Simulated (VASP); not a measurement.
# TiGeSb in VASP: convergence with PREC

Input of the first run (PREC Low); the others differ in this setting and in those tied to it:

Contents of INCAR:

```
  ALGO = Normal
  EDIFF = 1E-7
  ENCUT = 900
  GGA = PE
  ISIF = 2
  ISMEAR = 0
  LASPH = T
  LCHARG = F
  LREAL = F
  LWAVE = F
  NELM = 80
  PREC = Low
  SIGMA = 0.02
```

The input KPOINTS:

```
k-points
0
Gamma
  5 5 3
```

POSCAR

```
TiGeSb
1.0
    3.7022000000      0.0000000000      0.0000000000
    0.0000000000      3.7022000000      0.0000000000
    0.0000000000      0.0000000000      8.2137000000
Sb Ge Ti
2 2 2
Direct
    0.0036380000      0.5022290000      0.3836680000
    0.5028610000      0.0005900000      0.6140910000
    0.4947440000      0.4986090000     -0.0006400000
    0.0015380000      0.0027360000     -0.0010180000
   -0.0028890000      0.5082830000      0.7531860000
    0.5069120000      0.0032560000      0.2509220000
```

Potentials or basis: VASP PAW PBE potentials, release 64 (Sb, Ge_h, Ti_sv).

Launch:

```console
$ cat potpaw_PBE.64/Sb/POTCAR potpaw_PBE.64/Ge_h/POTCAR potpaw_PBE.64/Ti_sv/POTCAR > POTCAR
$ mpirun -np 1 vasp_std > vasp.out
```

The cell isn't the ideal one: atoms moved at random, drawn with an rms of 0.02 Å.

Hardware: 1 thread of Intel(R) Xeon(R) 6975P-C (Granite Rapids), on a shared host.

**Question.** The values tried are Low, Medium, Single, Normal, High, Accurate, loosest first. From which on does the largest force stay within 0.005 eV/Å of the tightest run that finished?

**Answer.** From Single on.

```tsv
PREC	energy less the tightest run, at zero smearing (meV/atom)	pressure (GPa)	largest force (eV/Å)	SCF cycles	CPU time (s)	peak memory (GiB)
Low	-1.47	1.97	0.410	16	130	0.38
Medium	-1.02	2.03	0.419	16	120	0.38
Single	-0.46	1.97	0.418	16	240	0.41
Normal	-0.01	1.97	0.414	16	180	0.44
High	0.03	1.96	0.411	16	170	0.43
Accurate	0.00	1.97	0.414	16	190	0.52
```

Against the tightest run, the energy stays within 1 meV/atom from Single on; the pressure stays within 0.1 GPa from Low on. The tightest run that finished is the yardstick and may itself not be fully converged.

The run has no spin-orbit coupling, so splittings on Sb are missing.
